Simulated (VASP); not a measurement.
# GaAs: convergence, relaxation of the atoms

GaAs, P1 (no. 1), 8 atoms in the cell. R2SCAN, relaxation of the atoms; PAW potentials As, Ga_d (PBE set). VASP 6.6.1.

Wanted: energy within 1 meV/atom; two shortest distances of each atom within 0.01 Å.

POSCAR:
```
GaAs
1.0
    5.6537000000      0.0000000000      0.0000000000
    0.0000000000      5.6537000000      0.0000000000
    0.0000000000      0.0000000000      5.6537000000
As Ga
4 4
Direct
    0.7579040000      0.7550900000      0.7510950000
    0.2377000000      0.2561160000      0.7525160000
    0.2470890000      0.7521430000      0.2515140000
    0.7572740000      0.2453700000      0.2537460000
   -0.0053550000     -0.0069750000     -0.0088620000
    0.5110080000      0.4955080000     -0.0065380000
    0.4940880000     -0.0081300000      0.4971460000
    0.0002920000      0.5108790000      0.5093830000
```

The series start from Force threshold EDIFFG (eV/Å): -0.02; Electronic threshold EDIFF (eV): 1e-6; Relaxation method: conjugate gradient, POTIM 0.5; Mixing and least electronic steps: default. Each series keeps the choices made before it, and each single choice may use up half of a tolerance.

## Force threshold EDIFFG (eV/Å)

| Force threshold EDIFFG (eV/Å) | Energy less reference (meV/atom) | Two shortest distances of each atom, largest deviation (Å) | Time (s) |
|---|---|---|---|
| -0.1 | 0.7 | 0.003 | 276 |
| -0.05 | 0.0 | 0.002 | 445 |
| -0.02 | 0.0 | 0.000 | 507 |
| -0.01 | 0.0 | 0.000 | 448 |
| -0.003 (reference) | 0.0 | 0.000 | 570 |

Chosen: -0.05, the loosest value from which every tighter one stays within half of the tolerance.

## Electronic threshold EDIFF (eV)

| Electronic threshold EDIFF (eV) | Energy less reference (meV/atom) | Two shortest distances of each atom, largest deviation (Å) | Time (s) |
|---|---|---|---|
| 0.001 | 0.0 | 0.001 | 154 |
| 0.0001 | 0.0 | 0.002 | 170 |
| 1e-5 | 0.0 | 0.001 | 237 |
| 1e-6 | -0.1 | 0.002 | 445 |
| 1e-7 (reference) | 0.0 | 0.000 | 297 |

Chosen: 0.001.

## Relaxation method

| Relaxation method | Energy less reference (meV/atom) | Two shortest distances of each atom, largest deviation (Å) | SCF iterations |
|---|---|---|---|
| conjugate gradient, POTIM 0.5 | 0.0 | 0.000 | 43 |
| conjugate gradient, POTIM 0.2 | 0.0 | 0.001 | 56 |
| conjugate gradient, POTIM 1.0 | 0.0 | 0.001 | 98 |
| quasi-Newton, POTIM 0.5 | 0.2 | 0.001 | 36 |
| quasi-Newton, POTIM 0.3, 10 steps kept | 0.1 | 0.001 | 47 |
| quasi-Newton, POTIM 0.5, at least 5 electronic steps | 0.1 | 0.001 | 43 |
| damped dynamics, POTIM 0.2, SMASS 0.4 | 0.0 | 0.001 | 59 |
| damped dynamics, POTIM 0.4, SMASS 0.8 | 0.0 | 0.001 | 44 |
| velocity quench, POTIM 0.1 | 0.1 | 0.001 | 41 |

Chosen: quasi-Newton, POTIM 0.5; it ran faster than the first row here, though the host's load varied.

## Mixing and least electronic steps

| Mixing and least electronic steps | Energy less reference (meV/atom) | Two shortest distances of each atom, largest deviation (Å) | SCF iterations |
|---|---|---|---|
| default | 0.0 | 0.000 | 36 |
| MAXMIX 40 | 0.3 | 0.003 | 41 |
| NELMIN 4 | -0.1 | 0.001 | 39 |
| NELMIN 4, MAXMIX 40 | 0.0 | 0.000 | 45 |
| ALGO Fast | 0.1 | 0.002 | 42 |

Chosen: default.

## All choices together

| Input | Energy less reference (meV/atom) | Two shortest distances of each atom, largest deviation (Å) |
|---|---|---|
| program defaults (naive) | 0.0 | 0.001 |
| chosen settings | 0.2 | 0.002 |
| reference settings throughout | 0.0 | 0.000 |

The tolerance is met.

## The input

INCAR:
```
ALGO = Normal
EDIFF = 0.001
EDIFFG = -0.05
ENCUT = 350
IBRION = 1
ISIF = 2
ISMEAR = 0
KPAR = 4
LASPH = True
LCHARG = False
LMIXTAU = True
LREAL = False
LWAVE = False
METAGGA = R2SCAN
NELM = 100
NSW = 150
POTIM = 0.5
PREC = Normal
SIGMA = 0.05
```

KPOINTS:
```
k-points
0
Gamma
  3 3 3
```

Commands:
```
cat potpaw_PBE.64/As/POTCAR potpaw_PBE.64/Ga_d/POTCAR > POTCAR
mpirun -np 4 vasp_std > vasp.out
```

The naive input happens to agree within the tolerance here, in 282 s.

Limits: the start was distorted on purpose (atoms moved at random), so the space group given is the start's and not the crystal's.

The chosen input took VASP 6.6.1 125 s on 4 cores (Intel Xeon Platinum 8559C (Emerald Rapids)), a shared host.

## An input that fails: ionic step far too long

VASP's message: internal error in: us.F  at line: 1398 internal ERROR SETYLM_AUG: 34 -42 32 32 33 1 -43 If you are not a developer, you should not encounter this problem. Please submit a bug report.

Changes against the starting input:
```
- NELM = 100
- IBRION = 2
- NSW = 150
- POTIM = 0.5
+ NELM = 60
+ IBRION = 3
+ NSW = 30
+ POTIM = 5.0
+ SMASS = 0.4
```
